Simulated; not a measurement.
In₂O₃ (R-3c), random displacements

All numbers below come from DFT r2SCAN, scalar-relativistic, plane waves, PAW. Settings: plane waves to 500 eV, k-mesh 6×6×6 (Γ-centred), Gaussian smearing 0.05 eV. No spin polarisation. Energies are free energies at this smearing, counted from the undisturbed cell; pressure is positive in compression.

The undisturbed cell (relaxed at this level; this form isn't the usual structure):

```yaml
crystal:
  lattice:
    - [2.75394, 1.58999, 4.85342]
    - [-2.75394, 1.58999, 4.85342]
    - [0.00000, -3.17997, 4.85342]
  atoms:
    - { symbol: In, position: [0.35707, 0.35707, 0.35707] }
    - { symbol: In, position: [0.14293, 0.14293, 0.14293] }
    - { symbol: In, position: [0.64293, 0.64293, 0.64293] }
    - { symbol: In, position: [0.85707, 0.85707, 0.85707] }
    - { symbol: O, position: [0.54657, 0.95343, 0.25000] }
    - { symbol: O, position: [0.25000, 0.54657, 0.95343] }
    - { symbol: O, position: [0.95343, 0.25000, 0.54657] }
    - { symbol: O, position: [0.45343, 0.04657, 0.75000] }
    - { symbol: O, position: [0.75000, 0.45343, 0.04657] }
    - { symbol: O, position: [0.04657, 0.75000, 0.45343] }
```

The atoms are displaced (Å, in the unstrained cell):

```csv
atom,ux,uy,uz
In1,-0.046,-0.032,0.008
In2,-0.135,-0.050,0.024
In3,0.215,-0.036,-0.057
In4,-0.073,-0.034,-0.100
O5,0.053,0.116,-0.092
O6,-0.164,0.213,-0.076
O7,0.119,-0.131,0.171
O8,-0.052,-0.039,0.073
O9,0.254,-0.127,0.196
O10,-0.171,0.120,-0.146
```

Strain (Voigt, engineering shear): (0.0171, 0.0019, -0.0057, -0.0038, 0.0007, -0.0107).

(1) What are the energy change, the stress and the forces?

Answers

(1) ΔE = 334.3 meV/atom; stress (xx, yy, zz, yz, xz, xy; compression positive) (16.84, -0.71, 5.72, 0.18, 5.26, 1.97) GPa; gap on the mesh 1.23 eV.
| atom | Fx (eV/Å) | Fy | Fz |
| --- | --- | --- | --- |
| In1 | 1.24 | 0.43 | 0.66 |
| In2 | 10.30 | 0.66 | 4.26 |
| In3 | -3.79 | 0.38 | 0.01 |
| In4 | 1.00 | 1.09 | -0.50 |
| O5 | -1.83 | -2.56 | 1.54 |
| O6 | 1.94 | -0.75 | 0.99 |
| O7 | 0.63 | 1.03 | -0.66 |
| O8 | 0.09 | 0.72 | -0.69 |
| O9 | -11.24 | 0.62 | -5.30 |
| O10 | 1.67 | -1.63 | -0.31 |

Cost: 1 run of about 0.83 core-minutes, on AMD EPYC 9R45 (Zen 5) (shared hosts).